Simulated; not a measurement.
Level of theory: DFT PBE, scalar-relativistic, plane waves, PAW. Settings: cutoff 420 eV, Γ-centred meshes spaced at most about 0.3 Å⁻¹ (2π included), Gaussian smearing. No spin polarisation in the final relaxations.

All energies are static (0 K, no zero-point motion).

Two relaxed structures of SnS:

A. Space group Fm-3m (No. 225), cubic, a = 5.850 Å. Sn has 6 S at 2.93 Å; around S lie 6 Sn at 2.93 Å.

B. Space group Cmcm (No. 63), orthorhombic, a = 4.117 Å, b = 11.833 Å, c = 4.119 Å. Sn has 1 S at 2.60 Å and 4 S at 2.93 Å; around S lie 1 Sn at 2.60 Å and 4 Sn at 2.93 Å.

Question: Which would you expect to be lower, and how large is the difference?

Answer: B is lower, by 28 meV/atom. A has the rock salt type, space group Fm-3m (No. 225), 25.0 Å³/atom and a gap of 0.46 eV on its mesh; B has space group Cmcm (No. 63), 25.1 Å³/atom and a gap of 0.39 eV. Counting S atoms around Sn (those within 1.25 times the shortest such distance or 1.15 times the sum of covalent radii; a plus sign parts nearer from farther groups; the shortest distance is added where it is long for a bond), A has Sn 6 from 2.9 Å and B has Sn 1+4. Origin: A is a cell as deposited in COD, relaxed; B is a measured cell (COD), relaxed. A third cell relaxed alike, in Pnma (a cell as deposited in COD), lies 17 meV/atom below the lower of the two.

Weakly bound directions are ill-defined at this level, which has no dispersion term (Cmcm), and this can change margins and order among such cells. Kohn–Sham gaps at this level usually fall short of measured ones.

Time and hardware: 3 of the runs behind this (PBE cell relaxation; inputs of 2 to 8 atoms) took 6.8 s to 6.5 min of wall time each, on one thread of Arm Neoverse V1. Launch command: `dft run input.yaml --threads 1 --pin off --max-ram 2560MiB --backend cpu --events-out ev --progress --plain --runs-dir out`. The hosts were shared, so the times are rough. The program was a development build.
